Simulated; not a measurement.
The system is CrCuSe2.

```
Se Cu Cr
1.0
     1.83800    1.06117    6.45667
    -1.83800    1.06117    6.45667
     0.00000   -2.12234    6.45667
Se Cu Cr
2 1 1
Direct
  0.26100 0.26100 0.26100
  0.73900 0.73900 0.73900
  0.85600 0.85600 0.85600
  0.00000 0.00000 0.00000
```

```yaml
Program: an electronic-structure code
Task: single point
Functional: PBE
Potentials_or_basis: built-in PAW
Cutoff: "420 eV (not typed: the program's choice for these potentials)"
k_mesh: 9 × 9 × 9
Occupations: fermi-dirac, width 0.05 eV
Spin: collinear spin, ferromagnetic start
Starting_moments: "[0.0, 0.0, 0.6, 3.0] μB"
```

On this cell: pressure 1.8 GPa; largest force 0.794 eV/Å; net moment 3.00 μB per cell; site moments Se -0.03, -0.07; Cu -0.00; Cr +2.80 μB; band gap on the k mesh 0.15 eV, indirect (least direct gap 0.54 eV).

The same run follows on a disturbed copy (atoms moved at random, drawn with an rms of 0.05 Å):

```
CELL_PARAMETERS angstrom
1.83800 1.06117 6.45667
-1.83800 1.06117 6.45667
0.00000 -2.12234 6.45667
ATOMIC_POSITIONS crystal
Se 0.25667 0.27193 0.26001
Se 0.72559 0.73959 0.74417
Cu 0.84443 0.84988 0.86730
Cr 0.99871 0.00412 0.99205
```

Task: What changes?

Result: The energy moves by +14.2 meV/atom; pressure 2.5 GPa; largest force 1.063 eV/Å; net moment 3.00 μB per cell; site moments Se -0.02, -0.06; Cu +0.00; Cr +2.75 μB; band gap on the k mesh 0.23 eV, indirect (least direct gap 0.55 eV).

Forces in eV/Å, atoms in the order of the input:
```
Se   0.104 -0.027 -1.057
Se   0.072  0.214 -0.455
Cu  -0.021  0.021  0.577
Cr  -0.155 -0.208  0.936
```

Stress tensor (GPa, compression positive):
```
 2.76 -0.03  0.01
-0.03  2.22  0.50
 0.01  0.50  2.46
```

Caveats: odd divisions of the mesh miss points on the zone boundary, where band edges often lie, so the gap on the mesh can be too wide; only a ferromagnetic start was run, and an antiferromagnetic order may lie lower in energy.

A k mesh can miss the band edges.

Timing: of two timed runs behind this (PBE single point; inputs of 4 atoms), the shorter took 60 s of wall time and the longer 5.2 min, on one thread of Intel Xeon at 2.3 GHz. Launch command: `dft run input.yaml --threads 1 --pin off --max-ram 3584MiB --backend cpu --events-out ev --progress --plain --runs-dir out`. The hosts were shared, and the program was a development build.
